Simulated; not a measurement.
AlGaN$_{2}$ (P3m1), random displacements

Theory: DFT PBE, scalar-relativistic, plane waves, PAW. Settings: plane waves to 420 eV, k-mesh 6×6×4 (Γ-centred), Gaussian smearing 0.05 eV. The mesh is coarse. No spin polarisation. Energies are free energies at this smearing, counted from the undisturbed cell; pressure is positive in compression.

The starting cell (as given, not relaxed at this level, and it needn't be the usual structure):

```
CELL_PARAMETERS angstrom
3.14528 0.00000 0.00000
-1.57264 2.72389 0.00000
0.00000 0.00000 5.09689
ATOMIC_POSITIONS crystal
Al 0.00000 0.00000 0.99926
Ga 0.66667 0.33333 0.49717
N 0.66667 0.33333 0.11180
N 0.00000 0.00000 0.62816
```

The atoms are displaced (Å, in the unstrained cell):

| atom | ux | uy | uz |
| --- | --- | --- | --- |
| Al1 | -0.258 | 0.088 | -0.079 |
| Ga2 | 0.059 | -0.059 | -0.002 |
| N3 | 0.255 | -0.267 | -0.321 |
| N4 | -0.055 | 0.238 | 0.403 |

The cell is not strained.

(1) What are the energy change, the stress and the forces?

## Answers

(1) ΔE = 3823.2 meV/atom; stress (xx, yy, zz, yz, xz, xy; compression positive) (174.14, 40.99, 108.41, 16.45, -65.81, -89.32) GPa; gap on the mesh 1.72 eV.
| atom | Fx (eV/Å) | Fy | Fz |
| --- | --- | --- | --- |
| Al1 | 43.35 | -25.73 | 4.27 |
| Ga2 | -0.89 | 0.33 | 0.39 |
| N3 | -46.42 | 24.45 | 19.29 |
| N4 | 3.95 | 0.95 | -23.95 |

Cost: 1 run of about 0.059 core-minutes, on Intel Xeon 6975P-C (Granite Rapids) (shared hosts).